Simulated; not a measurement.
**What is wrong with this input? (Co$_{3}$W)**

Someone meant to compute Co$_{3}$W with PBE, plane waves and PAW and wrote this input.

```yaml
crystal:
  lattice:
    - [5.1199999708, 0.0, 0.0]
    - [-2.5599999854, 4.4340500421, 0.0]
    - [0.0, 0.0, 4.12]
  atoms:
    - { symbol: Co, position: [0.833, 0.666, 0.25] }
    - { symbol: Co, position: [0.167, 0.833, 0.75] }
    - { symbol: Co, position: [0.334, 0.167, 0.25] }
    - { symbol: Co, position: [0.167, 0.334, 0.75] }
    - { symbol: Co, position: [0.833, 0.167, 0.25] }
    - { symbol: Co, position: [0.666, 0.833, 0.75] }
    - { symbol: W, position: [0.3333333333, 0.6666666667, 0.25] }
    - { symbol: W, position: [0.6666666667, 0.3333333333, 0.75] }
basis:
  ecutwfc: 420
kpoints:
  mp_grid: { grid: [12, 12, 10] }
hamiltonian:
  xc: pbe
scf:
  occupations: { method: gaussian, width: 0.1 }
  max_iter: 67
output:
  forces: true
  stress: true
  eigenvalues: true
magnetization:
  spin_polarized: true
  initial_magnetization: 6.0
  spin_locking: { lock_magnetization: hard }
```

Command:

```bash
dft run input.yaml --threads 2 --pin off --max-ram 5120MiB --backend cpu --events-out ev --progress --plain --runs-dir out
```

The program printed (HF is the Harris–Foulkes energy, dr2 the density residual in eV):

```text
Pseudopotential: W, paw, valence charge 14, recommended cutoff 420 eV (normal)
Crystal: 8 atoms, lattice volume = 93.534 Å³
Basis set: ecut = 420 eV, 1843 PW (Γ), exchange–correlation on 72×72×60 points (8 copies of the dense FFT grid, shifted against one another)
Bands: 82, of which v1, the nominal top of the filled ones, is band 65 counted from 1 (64 counted from 0)
Symmetry: 24 space group operations
Space group: P63/mmc (ITA 194), of the structure as read, at distance tolerance 4.5e-5 Å
k-points: 114 of 1440
Initial density: superposition of atomic densities
Starting moments: Σ|m| = 6 μB on 8 of 8 sites
SCF iter   1: HF=-51524.606795 eV  Δρ=1.07e-1 (↑3.60e-2 ↓1.07e-1) dr2=8.30e0  dr2_m=2.28e0  M=6.000 μB ∫|m|=6.383 μB
spin=Collinear: Kerker preconditioning applied to the charge; magnetization (m = ρ↑ − ρ↓) channel mixes plain (no charge-response kernel on spin).
SCF iter   2: HF=-51521.590270 eV  Δρ=4.56e-2 (↑4.27e-2 ↓4.56e-2) dr2=1.73e0  dr2_m=1.31e0  M=6.000 μB ∫|m|=6.480 μB
SCF iter   3: HF=-51523.955283 eV  Δρ=3.42e-2 (↑3.42e-2 ↓1.79e-2) dr2=1.30e0  dr2_m=4.25e-1  M=6.000 μB ∫|m|=6.525 μB
SCF iter   4: HF=-51526.048710 eV  Δρ=2.60e-2 (↑2.60e-2 ↓1.26e-2) dr2=1.19e0  dr2_m=4.38e-2  M=6.000 μB ∫|m|=6.503 μB
   ...
SCF iter  11: HF=-51526.300803 eV  Δρ=5.54e-6 (↑5.54e-6 ↓5.54e-6) dr2=1.40e-7  dr2_m=2.95e-11  M=6.000 μB ∫|m|=6.560 μB
SCF iter  12: HF=-51526.300803 eV  Δρ=2.59e-6 (↑2.17e-6 ↓2.59e-6) dr2=1.34e-8  dr2_m=5.62e-11  M=6.000 μB ∫|m|=6.560 μB
SCF iter  13: F=-51526.300803 eV  HF=-51526.300803 eV  Δρ=5.72e-7 (↑4.76e-7 ↓5.72e-7) dr2=5.87e-10  dr2_m=3.17e-12  M=6.000 μB ∫|m|=6.560 μB
SCF 1 converged in 13 iterations: F = -51526.300803 eV  dr2 = 5.87e-10
SCF converged after 13 iterations
Stability checked in part: among states of this total moment the steps that led to this state did not find it unstable. No probe was made; neither looks for a lower state of another moment (fixed_total_moment; see scf.lower_state_search)
Magnetization: 6.0000 μB (68.0000 up, 62.0000 down)
Absolute magnetization: 6.5695 μB (∫|ρ↑−ρ↓|, with the PAW one-centre terms)
Per-site moments (μB) at R_I (Å): [(1.0374, 1.0451), (1.0374, 1.0451), (1.0374, 1.0451), (1.0374, 1.0451), (1.0374, 1.0451), (1.0374, 1.0451), (-0.0366, 1.0451), (-0.0366, 1.0451)]
Free energy (F): -51526.300803 eV
E sigma→0 (E₀):  -51526.273399 eV
Entropy (-TS):   -0.054807 eV (-6.851 meV/atom)
Fermi energy:    20.774908 (↑ 21.191707, ↓ 20.358108) eV
--- Forces (eV/Å), atoms counted from 1 ---
  atom   1  Co     0.00000000     0.46979659     0.00000000
  atom   2  Co    -0.40685578     0.23489829     0.00000000
  atom   3  Co    -0.40685578    -0.23489829    -0.00000000
  atom   4  Co     0.00000000    -0.46979659    -0.00000000
  atom   5  Co     0.40685578    -0.23489829    -0.00000000
  atom   6  Co     0.40685578     0.23489829     0.00000000
  atom   7  W      0.00000000     0.00000000     0.00000000
  atom   8  W     -0.00000000    -0.00000000     0.00000000
--- Stress (GPa, compression-positive) ---
        1.890373       0.000000       0.000000
       -0.000000       1.890373       0.000000
        0.000000       0.000000       9.343755
  P = ⅓ Tr σ = 4.3748 GPa (43.748 kbar)
```

Question: The run finished without an error. What is wrong all the same?

Answer: The fault is a total moment locked at a wrong value. The lock holds the cell at a moment that isn't its own. The cure is the lock released.

Fix (which also takes the iteration limit of the reference run):

```diff
 crystal:
   atoms:
-    - { symbol: Co, position: [0.833, 0.666, 0.25] }
-    - { symbol: Co, position: [0.167, 0.833, 0.75] }
-    - { symbol: Co, position: [0.334, 0.167, 0.25] }
-    - { symbol: Co, position: [0.167, 0.334, 0.75] }
-    - { symbol: Co, position: [0.833, 0.167, 0.25] }
-    - { symbol: Co, position: [0.666, 0.833, 0.75] }
-    - { symbol: W, position: [0.3333333333, 0.6666666667, 0.25] }
-    - { symbol: W, position: [0.6666666667, 0.3333333333, 0.75] }
+    - { symbol: Co, position: [0.833, 0.666, 0.25], spin: 0.44 }
+    - { symbol: Co, position: [0.167, 0.833, 0.75], spin: 0.44 }
+    - { symbol: Co, position: [0.334, 0.167, 0.25], spin: 0.44 }
+    - { symbol: Co, position: [0.167, 0.334, 0.75], spin: 0.44 }
+    - { symbol: Co, position: [0.833, 0.167, 0.25], spin: 0.44 }
+    - { symbol: Co, position: [0.666, 0.833, 0.75], spin: 0.44 }
+    - { symbol: W, position: [0.3333333333, 0.6666666667, 0.25], spin: -0.15 }
+    - { symbol: W, position: [0.6666666667, 0.3333333333, 0.75], spin: -0.15 }
 scf:
-  max_iter: 67
 magnetization:
-  initial_magnetization: 6.0
-  spin_locking: { lock_magnetization: hard }
```

The mended run converges, with site moments (μB) Co +0.40 (×6), W -0.14 (×2), a pressure of -1.74 GPa. The faulty run's energy lay 113 meV per atom higher.

The mended run took 4.2 min on 2 threads of Intel(R) Xeon(R) Processor @ 2.50GHz (Skylake/Cascade Lake) (shared host), peak memory 1.4 GiB.